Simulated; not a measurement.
Crystal: TaCo.

```
Ta Co
1.0
     3.06840    0.00000    0.00000
     0.00000    3.06840    0.00000
     0.00000    0.00000    3.06840
Ta Co
1 1
Direct
  0.00000 0.00000 0.00000
  0.50000 0.50000 0.50000
```

The cell comes from a database or a generator and needn't be the stable form of this composition.

* Program: an electronic-structure code
* Task: relaxation of cell and atoms
* Functional: revPBE
* Potentials or basis: built-in PAW
* Cutoff: 420 eV (not typed: the program's choice for these potentials)
* k mesh: 9 × 9 × 9
* Occupations: fermi-dirac, width 0.05 eV
* Spin: collinear spin, ferromagnetic start
* Starting moments: [0.0, 2.0] μB

At the start: volume 14.44 Å³/atom.

Problem. Where does the relaxation end?

Solution. It ends after 5 steps and the volume is 14.83 Å³/atom (+2.7 %); space group Pm-3m (No. 221, to 0.05 Å); moment 1.80 μB per cell.

The path:
| step | energy change (eV) | largest force (eV/Å) | volume (Å³) |
| --- | --- | --- | --- |
| 1 | 0.0000 | 0.0000 | 28.89 |
| 2 | -0.0050 | 0.0000 | 30.26 |
| 3 | -0.0128 | 0.0000 | 29.69 |
| 4 | -0.0129 | 0.0000 | 29.66 |
| 5 | -0.0135 | 0.0000 | 29.66 |

Final structure:
```xyz
2
Lattice="3.0955 0.0000 0.0000 0.0000 3.0955 0.0000 0.0000 0.0000 3.0955" Properties=species:S:1:pos:R:3 pbc="T T T"
Ta    0.0000    0.0000    0.0000
Co    1.5478    1.5478    1.5478
```

Caveat: the plane-wave basis is chosen anew once the cell has moved, so the energies of steps on either side of that aren't comparable; the PAW data sets come from PBE, with cores solved anew for the run's functional, which leaves a small shift of forces and pressure.

Cost: the revPBE cell relaxation behind this (2 atoms in its input) took 27 s on 2 threads of Intel Xeon at 2.5 GHz (Skylake/Cascade Lake), with a peak memory of 0.37 GiB. Launch command: `dft run input.yaml --threads 2 --pin off --max-ram 5632MiB --backend cpu --events-out ev --progress --plain --runs-dir out`. The host was shared with other jobs. The program was a development build.
